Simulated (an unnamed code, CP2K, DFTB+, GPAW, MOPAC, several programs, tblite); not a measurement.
## Many methods on one cell: AlGaAs2 (R3m)

AlGaAs2 (R3m) from a database structure, relaxed with r2SCAN in the unnamed code, was computed with several methods. Space group R3m (No. 160), trigonal; conventional cell a = 4.013 Å, c = 19.639 Å, 22.83 Å³ an atom. Around Al lie 4 As at 2.45–2.46 Å; around Ga lie 4 As at 2.46 Å; around As lie 1 Al at 2.46 Å and 3 Ga at 2.46 Å; around As lie 3 Al at 2.45 Å and 1 Ga at 2.46 Å. No spin polarisation and no zero-point or thermal motion.

```yaml
crystal:
  lattice:
    - [2.00657, 1.15849, 6.54619]
    - [-2.00657, 1.15849, 6.54619]
    - [0.00000, -2.31699, 6.54619]
  atoms:
    - { symbol: Al, position: [0.99967, 0.99967, 0.99967] }
    - { symbol: Ga, position: [0.50019, 0.50019, 0.50019] }
    - { symbol: As, position: [0.12486, 0.12486, 0.12486] }
    - { symbol: As, position: [0.62528, 0.62528, 0.62528] }
```

Gaps and times are for a single point on this cell; volume and bulk modulus come from each method's own relaxation or energy curve at fixed shape, which is too stiff where a cell has free coordinates or axes. Times are rough, from shared hosts (Intel Xeon 6975P-C), and each method has its own mesh and cell size. A double dagger marks a value from a curve with shape and coordinates held. PM7 (MOPAC), GFN1-xTB (tblite), GFN2-xTB (tblite) treat a cluster of cells at its zone centre, which samples few k points: where these miss a band edge, the gap comes out too large for that reason alone. Gaps from k meshes are read at a limited set of points (mesh, symmetry points, PBE's band edges), so each method's own least gap may be somewhat smaller. xTB and the PM methods were fitted mostly to molecules, and can miss a solid's gap by electronvolts. Minimal bases can be far off for gaps. GLLB-SC's gap includes the derivative discontinuity. d marks a direct gap, i an indirect one (no mark: not told apart), a dash a value that wasn't computed or didn't pass its checks.

```
                              method              kind  gap (eV)  own volume (Å³/atom)  bulk modulus (GPa)  atoms computed  processor time
light PBE (260 eV and a coarse mesh)  light plane-wave    0.84 d                     –                   –               4           1.4 s
                    GFN1-xTB (DFTB+)     tight binding    0.45 d                     –                   –               4               –
                                 PBE         semilocal    0.88 d                 23.60                 64‡               4           8.2 s
              PBE/single zeta (GPAW)       small basis    0.89 d                     –                   –               4               –
                              r2SCAN         semilocal    1.34 d                 22.83                 74‡               4            18 s
                   GFN1-xTB (tblite)     tight binding      0.40                     –                   –             108               –
                      PBE/SZV (CP2K)       small basis    1.27 d                24.57‡                 72‡               4               –
                   GFN2-xTB (tblite)     tight binding      2.29                     –                   –             108               –
                     PBE/DZVP (CP2K)       small basis    0.89 d                23.89‡                 68‡               4               –
                      GLLB-SC (GPAW)   model potential      1.55                     –                   –               4               –
                         PM7 (MOPAC)    semi-empirical      5.15                     –                   –             108               –
```

Against r2SCAN (1.34 eV) and with closed or daggered gaps left aside, the nearest gap at the points sampled is that of PBE/SZV (CP2K) (-0.07 eV) and the farthest that of PM7 (MOPAC) (+3.81 eV). r2SCAN is only a yardstick of convenience: semilocal gaps usually lie below measured ones, which GLLB-SC and hybrids aim to mend.

Volumes against r2SCAN's: PBE +3.4 %.

The runs are scalar-relativistic, without spin-orbit coupling.
